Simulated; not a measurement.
## Calculated 95Mo nuclear quadrupole resonance for MoH4O5

Cell: a computed structure from the Materials Project (it need not be an observed phase), taken as it stands.

Space group Pc (No. 7); a = 6.8519, b = 3.9970, c = 7.8508 Å, β = 91.20°.

```
site  Wyckoff  site symmetry       x       y       z
  H1       2a              1  0.4550  0.0915  0.0697
  H2       2a              1  0.5842  0.9343  0.9286
  H5       2a              1  0.3311  0.6055  0.8705
  H6       2a              1  0.6472  0.3566  0.6832
  Mo       2a              1  0.9936  0.5848  0.7172
 O11       2a              1  0.9996  0.4883  0.9956
 O13       2a              1  0.5040  0.8786  0.0252
 O15       2a              1  0.9856  0.0238  0.7377
 O17       2a              1  0.2710  0.5337  0.7614
 O18       2a              1  0.7173  0.5221  0.7566
```

One atom of each set is listed.

Level of theory: DFT, PBE, plane waves and PAW, scalar-relativistic, 550 eV cutoff, Γ-centred 4×6×3 k-points, Fermi–Dirac smearing 0.02 eV.

95Mo: I = 5/2, Q = -22.00 mb (year-2017 value). Static lattice, zero field.

Problem. The simulated lines lie at 0.976, 1.65 MHz. What are |C_Q|, η and |V_zz| at Mo?

Solution. For I = 5/2 and η = 0 the lines are 3|C_Q|/20 and twice that; η pulls their ratio below 2. Here |C_Q| = 5.65 MHz, η = 0.39 and |V_zz| = 10.62 × 10²¹ V/m². The calculation gives V_zz negative; the lines don't show the sign. The site has 6 O at 1.76–2.25 Å.

The largest force is 0.9 eV/Å, so the atoms aren't at the calculated equilibrium and relaxing them would move these values. Without spin–orbit coupling (the program notes it for Mo) the gradients can shift by some per cent, and by up to a factor of two, as the program warns.

Run time: the run behind this (20 atoms in its input) needed 82 s (wall time) on one thread of Arm Neoverse V2. The command was `dft run input.yaml --threads 1 --pin off --max-ram 2560MiB --backend cpu --events-out ev --progress --plain --runs-dir out`. The host was shared with other jobs. The program was a development build.
